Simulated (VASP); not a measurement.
Set up this calculation in VASP 6.6.1, as the native input.

```yaml
Task: single point
Functional: PBE
Potentials_or_basis: VASP PAW PBE potentials, release 64 (Cs_sv_GW, Br_GW)
Cutoff: 450 eV
k_mesh: 3 × 3 × 3
Occupations: gaussian, width 0.02 eV
Spin: no spin polarisation
Further_INCAR_settings: ALGO = Normal; EDIFF = 1e-06; NBANDS = 15
```

The structure of CsBr lies in POSCAR:

```
CsBr
1.0
    0.0000000000      3.6610350593      3.6610350593
    3.6610350593      0.0000000000      3.6610350593
    3.6610350593      3.6610350593      0.0000000000
Cs Br
1 1
Direct
    0.0000000000      0.0000000000      0.0000000000
    0.5000000000      0.5000000000      0.5000000000
```

The cell comes from a database or a generator and needn't be the stable form of this composition.

These files were run (other wordings do the same):

INCAR

```
SYSTEM = CsBr
PREC     = Accurate       ! precision mode
ENCUT    = 450            ! plane-wave cutoff, eV
EDIFF    = 1E-6           ! SCF threshold, eV
ISMEAR   = 0              ! smearing method
SIGMA    = 0.02           ! smearing width, eV
LREAL    = .False.        ! projectors in reciprocal space
LASPH    = .True.         ! aspherical terms in the spheres
NELM     = 100            ! most SCF steps
ALGO     = Normal         ! electronic algorithm
ISIF     = 2              ! what is computed and relaxed
LWAVE    = .False.        ! write WAVECAR
LCHARG   = .False.        ! write CHGCAR
GGA      = PE             ! functional
NBANDS   = 15             ! bands
```

KPOINTS

```
Automatic mesh
0
Gamma
  3 3 3
  0 0 0
```

Potentials or basis: VASP PAW PBE potentials, release 64 (Cs_sv_GW, Br_GW).

Launch:

```console
$ cat potpaw_PBE.64/Cs_sv_GW/POTCAR potpaw_PBE.64/Br_GW/POTCAR > POTCAR
$ mpirun -np 1 vasp_std > vasp.out
```

It gave:

```json
{
 "Pressure": "0.3 GPa",
 "Band gap on the k mesh": "4.33 eV, direct"
}
```

Caveat: the k mesh is coarse (spacing up to 0.50 Å⁻¹), so the values aren't converged; spin-orbit coupling is left out, which moves the levels of the heavy elements.

Run time: 6.4 s on 1 thread of Intel(R) Xeon(R) Platinum 8488C (Sapphire Rapids) (shared host), peak memory 0.2 GiB.
